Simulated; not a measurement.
Computed with an electronic-structure code, not measured. Plane-wave DFT: an element X is put into a periodic supercell of the crystal below and the atoms relax. X is one of the candidates, and is told by the neutral defect's formation energy over the elements (uncorrected), its moments where the run had spin, and its relaxed neighbours, eight at most.

```
cell
1.0
     0.0000    2.6781    2.6781
     2.6781    0.0000    2.6781
     2.6781    2.6781    0.0000
Zn S
1 1
Direct
  0.0000 0.0000 0.0000
  0.2500 0.2500 0.2500
```

| quantity | value |
| --- | --- |
| host atoms in supercell | 32 |
| functional | PBEsol |
| wave cutoff | 420 eV |
| k mesh | 2, 2, 2 |
| k shift | 0.5, 0.5, 0.5 mesh steps |
| gaussian smearing | 0.02 eV |
| start displacement | 0 angstrom |
| electrons started on | no chosen atoms |
| candidate elements | N, O, P, Sc, Cu, In |
| found formation energy | -0.627 eV |
| found largest move from host sites | 0.262 angstrom |

| supercell vector | supercell times a (host cell vectors) | supercell times b (host cell vectors) | supercell times c (host cell vectors) |
| --- | --- | --- | --- |
| A | 1 | 1 | -3 |
| B | 1 | 1 | 1 |
| C | 1 | -3 | 1 |

```tsv
change element	change kind	change place a (host cell vectors)	change place b (host cell vectors)	change place c (host cell vectors)
X	on S	0.25	0.25	0.25
```

```tsv
found neighbour element	found neighbour distance (angstrom)
Zn	2.057
Zn	2.057
Zn	2.057
Zn	2.057
```

Q: Which element is X?

A: O.

Caveats: the atoms kept the symmetry of the start, so a distorted state could lie lower; the supercell is small.

Cost: 4 timed runs behind this (inputs of 2 to 32 atoms) needed 0.84 to 36 s of wall time each, on 8 threads of Arm Neoverse V1. For example: PBEsol cell relaxation (2 atoms), 1.6 s; PBEsol single point (32 atoms), 5.2 s; PBEsol relaxation (32 atoms), 36 s. Launch command: `dft run input.yaml --threads 8 --pin off --max-ram 16384MiB --backend cpu --events-out ev --progress --plain --runs-dir out`. Each time covers all that its run computed. The machines were shared, and the program was a development build.
